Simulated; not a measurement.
# Step by step: VIr, relaxation of cell and atoms

Method: DFT, LDA, all-electron LAPW, scalar-relativistic.

Command: `dft run input.yaml --threads 1 --pin off --max-ram 3072MiB --backend cpu --events-out ev --progress --plain --runs-dir out` The run took about 490 s on 1 thread of a shared machine.

```yaml
crystal:
  lattice:
    - [2.7697372619, 0.0, 0.0]
    - [0.0, 2.7697372619, 0.0]
    - [0.0, 0.0, 3.651]
  atoms:
    - { symbol: V, position: [0.5, 0.5, 0.5], spin: 1.5 }
    - { symbol: Ir, position: [0.0, 0.0, 0.0] }
magnetization:
  spin_polarized: true
kpoints:
  mp_grid: { grid: [12, 12, 9] }
scf:
  occupations: { method: fermi_dirac, width: 0.05 }
hamiltonian:
  xc: lda
  pseudopotentials: { kind: all_electron, lapw: { basis_error: 0.001 } }
output:
  forces: true
  stress: true
relax:
  f_tol: 0.005
  max_steps: 80
  cell: {}
```

No spin–orbit coupling, which matters for the heavy atoms here.

The run is spin-polarised from parallel moments and ends with 0.00 μB in the cell; other orders may lie lower.

The cell comes from COD entry 1537698, which wasn't checked; take it as a given geometry.

Each frame lists the cell vectors (Å), then Cartesian positions (Å); symmetry keeps all forces zero. Free energies count from the first step, -510535.3869 eV.

The walk took 6 evaluations in all; steps that aren't listed are left out.

Step 1: E = 0.0 meV, P = -16.77 GPa

```
cell 2.7697 0.0000 0.0000 0.0000 2.7697 0.0000 0.0000 0.0000 3.6510
V     1.3849    1.3849    1.8255
Ir    0.0000    0.0000    0.0000
```

Step 2: E = -3.1 meV, P = 20.94 GPa

```
cell 2.6375 0.0000 0.0000 0.0000 2.6375 0.0000 0.0000 0.0000 3.5747
V     1.3188    1.3188    1.7874
Ir    0.0000    0.0000    0.0000
```

Step 3: E = -94.7 meV, P = -1.97 GPa

```
cell 2.7054 0.0000 0.0000 0.0000 2.7054 0.0000 0.0000 0.0000 3.6232
V     1.3527    1.3527    1.8116
Ir    0.0000    0.0000    0.0000
```

(1) How does the relaxation end?

Answers

(1) It converges, with a = 2.697 Å, b = 2.697 Å, c = 3.623 Å, α = 90.00°, β = 90.00°, γ = 90.00° (conventional cell, space group P4/mmm). The last solve (on a basis chosen afresh for the final cell, so its energy is not quite comparable) gives E = -95.9 meV, P = -0.01 GPa:
```
cell 2.6970 0.0000 0.0000 0.0000 2.6970 0.0000 0.0000 0.0000 3.6228
V     1.3485    1.3485    1.8114
Ir    0.0000    0.0000    0.0000
```
